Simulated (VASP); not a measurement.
# AgI (F-43m) in VASP: further runs

Aim: see how the results for AgI move with the level of theory and the settings. Levels: PBEsol, PBEsol+D3, PBEsol+D3(BJ), PBEsol+D4, PBEsol+rVV10. Tasks: relaxation of cell and atoms.

Everything below comes from runs of VASP 6.6.1. Logs are shortened: lines on timing, memory, paths and dates and some standing lists are left out, and cuts for length are marked.

## Step 1: The crystal as given

Symmetry: F-43m, No. 216, cubic system. The conventional cell has a = 6.473 Å, b = 6.473 Å, c = 6.473 Å, α = 90.00°, β = 90.00°, γ = 90.00°. Around I (site symmetry -43m) lie 4 Ag at 2.80 Å. Ag (site symmetry -43m) has 4 I at 2.80 Å as nearest neighbours.

Measurements of this composition are mostly on another form, of space group No. 229.

## Step 2: Relaxation of cell and atoms, PBEsol

File INCAR:

```
PREC = Accurate
ENCUT = 600
EDIFF = 1E-6
ISMEAR = -1
SIGMA = 0.05
LREAL = False
LASPH = True
NELM = 60
ALGO = Normal
ISIF = 3
LWAVE = False
LCHARG = False
GGA = PS
IBRION = 2
NSW = 60
EDIFFG = -0.02
```

File KPOINTS:

```
regular mesh
0
Gamma
  7 7 7
```

File POSCAR:

```
AgI
1.0
    0.0000000000      3.2365000000      3.2365000000
    3.2365000000      0.0000000000      3.2365000000
    3.2365000000      3.2365000000      0.0000000000
I Ag
1 1
Direct
    0.7500000000      0.7500000000      0.7500000000
    0.0000000000      0.0000000000      0.0000000000
```

Potentials or basis: VASP PAW PBE potentials, release 64 (I, Ag).

Command:

```
$ cat potpaw_PBE.64/I/POTCAR potpaw_PBE.64/Ag/POTCAR > POTCAR
$ mpirun -np 1 vasp_std > vasp.out
```

OUTCAR:

```text
PREC = Accurate
   ENCUT = 600
   EDIFF = 1E-6
   ISMEAR = -1
   LREAL = False
   LASPH = True
   NELM = 60
   ISIF = 3
   GGA = PS
   IBRION = 2
   NSW = 60
   EDIFFG = -0.02

 ion  position               nearest neighbor table
   1  0.750  0.750  0.750-   2 2.80   2 2.80   2 2.80   2 2.80
   2  0.000  0.000  0.000-   1 2.80   1 2.80   1 2.80   1 2.80

  LATTYP: Found a face centered cubic cell.
 ALAT       =     6.4730000000

  Lattice vectors:

 A1 = (   0.0000000000,   3.2365000000,   3.2365000000)
 A2 = (   3.2365000000,   0.0000000000,   3.2365000000)
 A3 = (   3.2365000000,   3.2365000000,   0.0000000000)

Analysis of symmetry for initial positions (statically):
=====================================================================
 Subroutine PRICEL returns:
 Original cell was already a primitive cell.

 Routine SETGRP: Setting up the symmetry group for a
 face centered cubic supercell.

 Subroutine GETGRP returns: Found 24 space group operations
 (whereof 24 operations were pure point group operations)
 out of a pool of 48 trial point group operations.

The static configuration has the point symmetry T_d .

Analysis of symmetry for dynamics (positions and initial velocities):
=====================================================================
 Subroutine PRICEL returns:
 Original cell was already a primitive cell.

 Routine SETGRP: Setting up the symmetry group for a
 face centered cubic supercell.

 Subroutine GETGRP returns: Found 24 space group operations
 (whereof 24 operations were pure point group operations)
 out of a pool of 48 trial point group operations.

The dynamic configuration has the point symmetry T_d .

 Subroutine INISYM returns: Found 24 space group operations
 (whereof 24 operations are pure point group operations),
 and found     1 'primitive' translations

----------------------------------------------------------------------------------------

                                     Primitive cell

  volume of cell :      67.8042

  direct lattice vectors                    reciprocal lattice vectors
     0.000000000  3.236500000  3.236500000    -0.154487873  0.154487873  0.154487873
     3.236500000  0.000000000  3.236500000     0.154487873 -0.154487873  0.154487873
     3.236500000  3.236500000  0.000000000     0.154487873  0.154487873 -0.154487873

  length of vectors
     4.577102195  4.577102195  4.577102195     0.267580845  0.267580845  0.267580845

  position of ions in fractional coordinates (direct lattice)
     0.750000000  0.750000000  0.750000000
     0.000000000  0.000000000  0.000000000

  ion indices of the primitive-cell ions
   primitive index   ion index
                 1           1
                 2           2

----------------------------------------------------------------------------------------

 KPOINTS: regular mesh

Automatic generation of k-mesh.
 Grid dimensions read from file:
 generate k-points for:    7    7    7

 Generating k-lattice:

  Cartesian coordinates                     Fractional coordinates (reciprocal lattice)
    -0.022069696  0.022069696  0.022069696     0.142857143  0.000000000  0.000000000
     0.022069696 -0.022069696  0.022069696     0.000000000  0.142857143  0.000000000
     0.022069696  0.022069696 -0.022069696     0.000000000  0.000000000  0.142857143

  Length of vectors
     0.038225835  0.038225835  0.038225835

  Shift w.r.t. Gamma in fractional coordinates (k-lattice)
     0.000000000  0.000000000  0.000000000

 Subroutine IBZKPT returns following result:
 ===========================================
[... 54 lines left out ...]
   NELECT =      18.0000    total number of electrons
   NUPDOWN=      -1.0000    fix difference up-down
   EMIN   =  10.00;   EMAX   =-10.00  energy-range for DOS
   EFERMI =   0.00;   METHOD = LEGACY
   ISMEAR =    -1;   SIGMA  =   0.05  broadening in eV -4-tet -1-fermi 0-gaus
   EFERMI_NEDOS =   21; number of points for ismear=-14 and -15
   IALGO  =     38    algorithm
   IMIX   =      4    mixing-type and parameters
     AMIX     =   0.40;   BMIX     =  1.00
     AMIX_MAG =   1.60;   BMIX_MAG =  1.00
  volume/ion in A,a.u.               =      33.90       228.78
  Fermi-wavevector in a.u.,A,eV,Ry     =   1.052156  1.988286 15.062083  1.107032
  Thomas-Fermi vector in A             =   2.187227
   LORBIT       =      0    0 simple, 1 ext, 2 COOP (PROOUT), +10 PAW based schemes
   GGA     = PS    functional components
   LHFCALC =     F    Hartree Fock is set to
   AEXX    =    0.0000 exact exchange contribution
   IVDW    =     0    specifies the selected vdW correction
   LEPSILON=     F    determine dielectric tensor
   LRPA    =     F    only Hartree local field effects (RPA)
 conjugate gradient relaxation of ions
 non-spin polarized calculation
  energy-cutoff  :      600.00
  volume of cell :       67.80
 maximum number of plane-waves:      2281
 NGX is ok and might be reduce to    40
   NGX = 19   NGY = 19   NGZ = 19

--------------------------------------- Ionic step        1  -------------------------------------------

 number of electron      18.0000001 magnetization

 Free energy of the ion-electron system (eV)
  ---------------------------------------------------
  ext. energy  EPLUGINS =         0.00000000
  ---------------------------------------------------
  free energy    TOTEN  =        -5.45372203 eV

  energy without entropy =       -5.45372193  energy(sigma->0) =       -5.45372198

------------------------ aborting loop because EDIFF is reached ----------------------------------------

  FORCE on cell =-STRESS in cart. coord.  units (eV):
  Direction    XX          YY          ZZ          XY          YZ          ZX
  --------------------------------------------------------------------------------------
  -------------------------------------------------------------------------------------
  Total       -0.1683590     -0.1683590     -0.1683590      0.0000000      0.0000000      0.0000000
  in kB       -3.9782321     -3.9782321     -3.9782321      0.0000000      0.0000000      0.0000000
  external PRESSURE =      -3.9782321 kB  Pullay stress =       0.0000000 kB

 VOLUME and BASIS-vectors are now :
 -----------------------------------------------------------------------------
  energy-cutoff  :      600.00
  volume of cell :       67.80
      direct lattice vectors                 reciprocal lattice vectors
     0.000000000  3.236500000  3.236500000    -0.154487873  0.154487873  0.154487873
     3.236500000  0.000000000  3.236500000     0.154487873 -0.154487873  0.154487873
     3.236500000  3.236500000  0.000000000     0.154487873  0.154487873 -0.154487873

 POSITION                                       TOTAL-FORCE (eV/Angst)
 -----------------------------------------------------------------------------------
      4.85475      4.85475      4.85475        -0.000000     -0.000000     -0.000000
      0.00000      0.00000      0.00000         0.000000      0.000000      0.000000
 -----------------------------------------------------------------------------------
    total drift:                               -0.000000     -0.000000     -0.000000

  FREE ENERGIE OF THE ION-ELECTRON SYSTEM (eV)
  ---------------------------------------------------
  free  energy   TOTEN  =        -5.4537220276 eV

  energy  without entropy=       -5.4537219331  energy(sigma->0) =       -5.45372198

--------------------------------------- Ionic step        2  -------------------------------------------

 number of electron      18.0000002 magnetization

 Free energy of the ion-electron system (eV)
  ---------------------------------------------------
  ext. energy  EPLUGINS =         0.00000000
  ---------------------------------------------------
  free energy    TOTEN  =        -5.45475422 eV

  energy without entropy =       -5.45475412  energy(sigma->0) =       -5.45475417

 E-fermi :   3.8925     XC(G=0):  -8.7394

 val. band max:        3.2582509857   @ k =   0.0000   0.0000   0.0000
 cond. band min:       4.4585760947   @ k =   0.0000   0.0000   0.0000
 fundamental gap:      1.2003251090
 Fermi energy:         3.8925336499

 k-point     1 :       0.0000    0.0000    0.0000
  band No.  band energies     occupation
      1      -9.7156      2.00000
      2      -1.1174      2.00000
      3      -1.1174      2.00000
      4      -1.1174      2.00000
      5       0.0732      2.00000
      6       0.0732      2.00000
      7       3.2583      1.99999
      8       3.2583      1.99999
      9       3.2583      1.99999
     10       4.4586      0.00002
     11       8.8875      0.00000
     12       8.8875      0.00000
     13       8.8875      0.00000
[... 290 lines left out ...]
  band No.  band energies     occupation
      1      -9.3073      2.00000
      2      -1.0960      2.00000
      3      -0.8343      2.00000
      4      -0.6054      2.00000
      5       0.0019      2.00000
      6       0.1971      2.00000
      7       0.4217      2.00000
      8       1.0777      2.00000
      9       1.6831      2.00000
     10       7.6458      0.00000
     11       8.3797      0.00000
     12       9.7445      0.00000
     13      10.5887      0.00000

------------------------ aborting loop because EDIFF is reached ----------------------------------------

  FORCE on cell =-STRESS in cart. coord.  units (eV):
  Direction    XX          YY          ZZ          XY          YZ          ZX
  --------------------------------------------------------------------------------------
  -------------------------------------------------------------------------------------
  Total       -0.0128586     -0.0128586     -0.0128586      0.0000000      0.0000000      0.0000000
  in kB       -0.3075747     -0.3075747     -0.3075747      0.0000000      0.0000000      0.0000000
  external PRESSURE =      -0.3075747 kB  Pullay stress =       0.0000000 kB

 VOLUME and BASIS-vectors are now :
 -----------------------------------------------------------------------------
  energy-cutoff  :      600.00
  volume of cell :       66.98
      direct lattice vectors                 reciprocal lattice vectors
     0.000000000  3.223356435  3.223356435    -0.155117813  0.155117813  0.155117813
     3.223356435  0.000000000  3.223356435     0.155117813 -0.155117813  0.155117813
     3.223356435  3.223356435  0.000000000     0.155117813  0.155117813 -0.155117813

 POSITION                                       TOTAL-FORCE (eV/Angst)
 -----------------------------------------------------------------------------------
      4.83503      4.83503      4.83503         0.000000      0.000000      0.000000
      0.00000      0.00000      0.00000        -0.000000     -0.000000     -0.000000
 -----------------------------------------------------------------------------------
    total drift:                               -0.000000     -0.000000     -0.000000

  FREE ENERGIE OF THE ION-ELECTRON SYSTEM (eV)
  ---------------------------------------------------
  free  energy   TOTEN  =        -5.4547542168 eV

  energy  without entropy=       -5.4547541222  energy(sigma->0) =       -5.45475417

 reached required accuracy - stopping structural energy minimisation
```

Wall time 19 s (1 thread of Intel Xeon 6975P-C (Granite Rapids), shared host); peak memory 0.25 GiB.

What came out:

```
Free energy                            : -5.4548 eV
Relaxed volume                         : 33.49 Å³/atom
Relaxed cell                           : a = 4.559 Å, b = 4.559 Å, c = 4.559 Å, α = 60.00°, β = 60.00°, γ = 60.00°
Space group after relaxing (to 0.05 Å) : F-43m (No. 216)
Energy gained by relaxing              : 0.5 meV/atom
Ionic steps                            : 2
Pressure after relaxing                : 0.0 GPa
Band gap on the k mesh                 : 1.20 eV, direct
```

The path:
| step | energy change (eV) | largest force (eV/Å) | pressure (GPa) | volume (Å³) |
| --- | --- | --- | --- | --- |
| 1 | 0.0000 | 0.0000 | -0.40 | 67.80 |
| 2 | -0.0010 | 0.0000 | -0.03 | 66.98 |

Final structure:
```cif
data_structure
_symmetry_space_group_name_H-M 'P 1'
_symmetry_Int_Tables_number 1
_cell_length_a 4.5585
_cell_length_b 4.5585
_cell_length_c 4.5585
_cell_angle_alpha 60.000
_cell_angle_beta 60.000
_cell_angle_gamma 60.000
_cell_volume 66.98
loop_
_atom_site_label
_atom_site_type_symbol
_atom_site_fract_x
_atom_site_fract_y
_atom_site_fract_z
_atom_site_occupancy
I1 I 0.75000 0.75000 0.75000 1
Ag1 Ag 0.00000 0.00000 0.00000 1
```

Caveat: the PAW data sets were made with another functional, which shifts forces and pressure a little; spin-orbit coupling is left out, which moves the levels of the heavy elements.

## Step 3: Relaxation of cell and atoms, PBEsol+D3

INCAR: that of step 2 with these lines changed.

```diff
@@ -13,2 +13,3 @@
 GGA = PS
+IVDW = 11
 IBRION = 2
```

KPOINTS is that of step 2.

POSCAR is that of step 2.

Potentials or basis: VASP PAW PBE potentials, release 64 (I, Ag).

Command:

```
$ cat potpaw_PBE.64/I/POTCAR potpaw_PBE.64/Ag/POTCAR > POTCAR
$ mpirun -np 1 vasp_std > vasp.out
```

Run time: 21 s. Hardware: 1 thread of Intel Xeon 6975P-C (Granite Rapids), shared host; peak memory 0.25 GiB.

The run converged. Its results:

| Quantity | Value |
| --- | --- |
| Free energy | -5.9075 eV |
| Relaxed volume | 32.09 Å³/atom |
| Relaxed cell | a = 4.494 Å, b = 4.494 Å, c = 4.494 Å, α = 60.00°, β = 60.00°, γ = 60.00° |
| Space group after relaxing (to 0.05 Å) | F-43m (No. 216) |
| Energy gained by relaxing | 10.3 meV/atom |
| Ionic steps | 2 |
| Pressure after relaxing | 0.1 GPa |
| Band gap on the k mesh | 1.20 eV, direct |
| Dispersion energy per atom | -0.233 eV |

Step by step:
| step | energy change (eV) | largest force (eV/Å) | pressure (GPa) | volume (Å³) |
| --- | --- | --- | --- | --- |
| 1 | 0.0000 | 0.0000 | -1.78 | 67.80 |
| 2 | -0.0205 | 0.0000 | 0.10 | 64.18 |

Final structure:
```
I Ag
1.0
     0.00000    3.17785    3.17785
     3.17785    0.00000    3.17785
     3.17785    3.17785    0.00000
I Ag
1 1
Direct
  0.75000 0.75000 0.75000
  0.00000 0.00000 0.00000
```

Levels at points of the mesh, in eV from the valence-band top:
```tsv
k point	band 5	band 6	band 7	band 8	band 9	band 10	band 11	band 12	band 13
(0.00, 0.00, 0.00)	-3.39	-3.39	0.00	0.00	0.00	1.20	5.55	5.55	5.55
```

Caveat: the PAW data sets were made with another functional, which shifts forces and pressure a little; spin-orbit coupling is left out, which moves the levels of the heavy elements.

## Step 4: Relaxation of cell and atoms, PBEsol+D3(BJ)

INCAR: that of step 3 with these lines changed.

```diff
@@ -13,3 +13,3 @@
 GGA = PS
-IVDW = 11
+IVDW = 12
 IBRION = 2
```

KPOINTS is that of step 3.

POSCAR is that of step 3.

Command:

```
$ cat potpaw_PBE.64/I/POTCAR potpaw_PBE.64/Ag/POTCAR > POTCAR
$ mpirun -np 1 vasp_std > vasp.out
```

Run time: 26 s. Hardware: 1 thread of Intel Xeon 6975P-C (Granite Rapids), shared host; peak memory 0.25 GiB.

The run converged. Its results:

- Free energy: -6.1099 eV
- Relaxed volume: 32.09 Å³/atom
- Relaxed cell: a = 4.494 Å, b = 4.494 Å, c = 4.494 Å, α = 60.00°, β = 60.00°, γ = 60.00°
- Space group after relaxing (to 0.05 Å): F-43m (No. 216)
- Energy gained by relaxing: 11.6 meV/atom
- Ionic steps: 3
- Pressure after relaxing: 0.1 GPa
- Band gap on the k mesh: 1.20 eV, direct
- Dispersion energy per atom: -0.335 eV

Step by step:
```
step  energy change (eV)  largest force (eV/Å)  pressure (GPa)  volume (Å³)
   1              0.0000                0.0000           -1.92        67.80
   2             -0.0231                0.0000            0.18        63.90
   3             -0.0232                0.0000            0.06        64.17
```

Final structure:
```
CELL_PARAMETERS angstrom
0.00000 3.17762 3.17762
3.17762 0.00000 3.17762
3.17762 3.17762 0.00000
ATOMIC_POSITIONS crystal
I 0.75000 0.75000 0.75000
Ag 0.00000 0.00000 0.00000
```

Levels at points of the mesh, in eV from the valence-band top:
| k point | band 6 | band 7 | band 8 | band 9 | band 10 | band 11 | band 12 | band 13 |
| --- | --- | --- | --- | --- | --- | --- | --- | --- |
| (0.00, 0.00, 0.00) | -3.39 | 0.00 | 0.00 | 0.00 | 1.20 | 5.55 | 5.55 | 5.55 |

Caveat: the PAW data sets were made with another functional, which shifts forces and pressure a little; spin-orbit coupling is left out, which moves the levels of the heavy elements.

(Part 1 of 2 ends here.)
